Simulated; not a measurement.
## Computed properties of Ta₂Be

```xyz
6
Lattice="-3.0094 3.0094 2.4512 3.0094 -3.0094 2.4512 3.0094 3.0094 -2.4512" Properties=species:S:1:pos:R:3 pbc="T T T"
Ta    0.9642    2.0452    2.4512
Ta    0.9642    3.9737    0.0000
Ta    2.0452   -0.9642    2.4512
Ta    2.0452    0.9642    0.0000
Be    0.0000    0.0000    1.2256
Be    0.0000    0.0000    3.6767
```

Atom numbers follow the list: Ta1, Ta2, Ta3, Ta4, Be5, Be6.

Conventional cell: a = 6.019 Å, b = 6.019 Å, c = 4.902 Å, α = 90.00°, β = 90.00°, γ = 90.00°. Ta (atom 1) is surrounded by 4 Be at 2.57 Å and 3 Ta at 2.73 to 2.89 Å. Around Be (atom 5) lie 2 Be at 2.45 Å and 8 Ta at 2.57 Å.

Structure from Materials Project entry mp-11278 (possibly hypothetical), not relaxed further.

No spin–orbit coupling, which matters for the heavy atoms here.

Methods: DFT, PBE, all-electron LAPW, scalar-relativistic; DFT, PBE, PAW with the program's default frozen-core files, scalar-relativistic.

For LAPW: a Γ-centred 7×7×7 k mesh, Fermi–Dirac smearing of 0.05 eV, basis error target 1 meV/atom, no spin polarisation. PAW takes a cutoff of 420 eV at this cell. The runs share mesh, smearing and spin set-up. Values come from LAPW unless marked.

| Item | Value |
| --- | --- |
| Largest force | 0.115 eV/Å on Ta3 |
| Volume per atom | 14.80 Å³ |

Löwdin charges (with 1.44 e of the cell spilling out of the atomic basis, so their sizes and signs hang on that basis): what does the calculation give?

Ta1 -0.20, Be5 1.12 e.

Predict this quantity. Bader charges (from the PAW run).

Ta1 +0.15, Be5 -0.30 e.

Give the computed value. Pressure at this cell.

1.24 GPa.

Predict this quantity. Density of states at the Fermi level (0.2 eV bin).

3.94 states/eV per cell.

Predict this quantity. Band gap.

none: bands cross the Fermi level, a metal.

Time and hardware: of two timed runs behind this (inputs of 6 atoms), the shorter took 43 s of wall time and the longer 4.7 min, on 2 threads of Arm Neoverse V1. Launch command: `dft run input.yaml --threads 2 --pin off --max-ram 6144MiB --backend cpu --events-out ev --progress --plain --runs-dir out`. The hosts were shared with other jobs. The program was a development build.
